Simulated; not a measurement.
# Bands of EuBPd3

```
Eu B Pd
1.0
     4.19600    0.00000    0.00000
     0.00000    4.19600    0.00000
     0.00000    0.00000    4.19600
Eu B Pd
1 1 3
Direct
  0.00000 0.00000 0.00000
  0.50000 0.50000 0.50000
  0.00000 0.50000 0.50000
  0.50000 0.00000 0.50000
  0.50000 0.50000 0.00000
```

Atoms are numbered in the order listed.

The cell comes from COD entry 1511115, which wasn't checked; take it as a given geometry.

Semilocal functionals without a Hubbard term describe localised f shells poorly; where the shell is localised, the real material differs.

Other magnetic orders may lie lower; this is the state that the run reached.

No spin–orbit coupling, which matters for the heavy atoms here.

Computed with DFT, PBE, all-electron LAPW, scalar-relativistic.

Sampling and basis: a Γ-centred 8×8×8 k mesh, Fermi–Dirac smearing of 0.05 eV, basis error target 1 meV/atom, spin-polarised from start moments Eu1 7 μB, ending with a cell moment of 6.71 μB.

Points in fractions of the reciprocal vectors of this cell: Γ (0, 0, 0), X (0, 0.5, 0), M (0.5, 0.5, 0), R (0.5, 0.5, 0.5). The path joins them by straight lines in the order Γ–X–M–Γ–R–X–R–M; legs that retrace an earlier one aren't tabulated. Energies are in eV from the Fermi level.

**Question.** Metal or insulator at this level of theory?

**Answer.** No gap opens: metallic or semimetallic.

**Question.** Tabulate bands 57 to 62 of the spin-down channel, counted from the lowest band of the run, along the path.

**Answer.** 
| k (1/Å) | point | band 57 | band 58 | band 59 | band 60 | band 61 | band 62 |
| --- | --- | --- | --- | --- | --- | --- | --- |
| 0.00 | Γ | -1.84 | -1.65 | -1.65 | -1.65 | 2.74 | 2.74 |
| 0.19 |  | -1.84 | -1.69 | -0.91 | -0.91 | 2.71 | 3.07 |
| 0.37 |  | -2.03 | -1.84 | -0.17 | -0.17 | 2.65 | 3.76 |
| 0.56 |  | -2.55 | -1.84 | 0.31 | 0.31 | 2.57 | 3.71 |
| 0.75 | X | -2.70 | -1.84 | 0.46 | 0.46 | 2.53 | 3.65 |
| 0.94 |  | -2.70 | -2.04 | 0.27 | 0.74 | 2.37 | 3.59 |
| 1.12 |  | -2.59 | -2.45 | -0.01 | 1.35 | 1.71 | 3.41 |
| 1.31 |  | -2.83 | -1.85 | -0.14 | 0.64 | 2.02 | 3.24 |
| 1.50 | M | -2.91 | -1.18 | -0.16 | -0.16 | 2.43 | 3.00 |
| 1.76 |  | -2.70 | -2.09 | -0.21 | 1.14 | 1.77 | 3.27 |
| 2.03 |  | -2.26 | -2.20 | -0.34 | 0.71 | 2.45 | 3.62 |
| 2.29 |  | -1.95 | -1.78 | -0.72 | -0.51 | 2.83 | 3.25 |
| 2.56 | Γ | -1.84 | -1.65 | -1.65 | -1.65 | 2.74 | 2.74 |
| 2.88 |  | -1.89 | -1.89 | -0.46 | -0.46 | 3.14 | 3.14 |
| 3.20 |  | -2.10 | -1.94 | 0.10 | 0.10 | 2.59 | 2.59 |
| 3.53 |  | -1.98 | -0.69 | 0.33 | 0.33 | 1.78 | 1.91 |
| 3.85 | R | -2.00 | 0.58 | 0.58 | 0.58 | 1.43 | 1.43 |
| 4.12 |  | -2.04 | -0.31 | 0.21 | 0.58 | 1.56 | 1.57 |
| 4.38 |  | -2.14 | -1.95 | 0.22 | 0.58 | 1.87 | 2.26 |
| 4.65 |  | -2.77 | -2.13 | 0.42 | 0.54 | 2.30 | 3.26 |
| 4.91 | X | -2.70 | -1.84 | 0.46 | 0.46 | 2.53 | 3.65 |
| 5.97 | R | -2.00 | 0.58 | 0.58 | 0.58 | 1.43 | 1.43 |
| 6.16 |  | -2.09 | 0.27 | 0.27 | 0.61 | 0.95 | 1.89 |
| 6.35 |  | -2.35 | -0.02 | -0.02 | -0.02 | 0.85 | 2.52 |
| 6.53 |  | -2.70 | -0.86 | -0.14 | -0.14 | 1.53 | 2.90 |
| 6.72 | M | -2.91 | -1.18 | -0.16 | -0.16 | 2.43 | 3.00 |

The run behind this (5 atoms in its input) needed 90 s of wall time on 2 threads (processor not recorded). The program was a development build.
